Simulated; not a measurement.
## NbB2: pressure against volume

NbB2, P6/mmm, a = 3.108 Å, c = 3.329 Å. The structure is a COD entry; whether it is the stable form wasn't checked. The program: PBE, PAW, 420 eV, Γ-centred 15×15×12 mesh on 3 atoms, Gaussian smearing 0.10 eV; no spin polarisation. Shape and atoms are relaxed at each volume; pressure is positive in compression.

| V (Å³/atom) | P (GPa) |
| --- | --- |
| 8.169 | ? |
| 8.448 | 32.62 |
| 8.726 | 20.05 |
| 9.005 | 9.26 |
| 9.283 | 0.00 |
| 9.562 | -7.96 |
| 9.840 | -14.80 |
| 10.211 | -22.44 |

Task: Take V0 = 9.283 Å³/atom, fit the third-order Birch–Murnaghan form to the other rows, and predict the missing pressure.

Result: With the Eulerian strain f = ½[(V0/V)^(2/3) − 1] and y = P/[3f(1 + 2f)^(5/2)], the form is the line y = B0 + 1.5 B0 (B0′ − 4) f. Rows (f, y): 0.03243, 286.5; 0.02106, 286.2; 0.01024, 286.5; -0.00977, 285.3; -0.01905, 285.4; -0.03077, 284.9. Means f = 0.0006900, y = 285.80; Σ(Δf)² = 0.003002, ΣΔfΔy = 0.07849; the slope is their ratio. y = 285.8 + 26.14 f GPa, so B0 = 285.8 GPa and B0′ = 4 + 2 × (26.14)/(3 × 285.8) = 4.06. At V = 8.169, f = 0.04448, y = 286.96 and P = 47.39 GPa. The run gave 47.27 GPa, so the fit is 0.12 GPa too high, a small miss on the scale of the series.

Cost: 8 runs of about 1.2 core-minutes in all, on Intel Xeon 6975P-C (Granite Rapids) (shared hosts).